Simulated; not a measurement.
**SiRu: the effect of functional**

The system is SiRu.

```
CELL_PARAMETERS angstrom
4.70860 0.00000 0.00000
0.00000 4.70860 0.00000
0.00000 0.00000 4.70860
ATOMIC_POSITIONS crystal
Ru 0.12941 0.12941 0.12941
Ru 0.37059 0.87059 0.62941
Ru 0.62941 0.37059 0.87059
Ru 0.87059 0.62941 0.37059
Si 0.83758 0.83758 0.83758
Si 0.66242 0.16242 0.33758
Si 0.33758 0.66242 0.16242
Si 0.16242 0.33758 0.66242
```

The cell comes from a database or a generator and needn't be the stable form of this composition.

Alike in all runs:

- Program: an electronic-structure code
- Task: band structure
- Potentials or basis: all-electron LAPW, scalar-relativistic
- Cutoff: 266 eV
- Basis error allowed: 0.002 eV/atom
- k mesh: 6 × 6 × 6
- Occupations: fermi-dirac, width 0.05 eV
- Spin: no spin polarisation

**Question.** One run gave: gap on the mesh 0.27 eV; pressure 4.3 GPa; largest force 0.10 eV/Å. Which functional did it use?
A. PBEsol
B. LDA
C. PBE

**Answer.** C.

| functional | gap on the mesh (eV) | pressure (GPa) | largest force (eV/Å) |
| --- | --- | --- | --- |
| PBEsol | 0.27 | -2.4 | 0.04 |
| LDA | 0.26 | -6.8 | 0.09 |
| PBE | 0.27 | 4.3 | 0.10 |

A k mesh can miss the band edges.

Not every run made on this cell is shown here.

Wall times with 8 atoms in the input: PBEsol band structure, 73 s; PBE band structure, 77 s; LDA band structure, 79 s. They ran on 4 threads of Intel Xeon at 2.5 GHz (Skylake/Cascade Lake). This isn't a like-for-like benchmark. The hosts were shared, so the times are rough. The program was a development build.
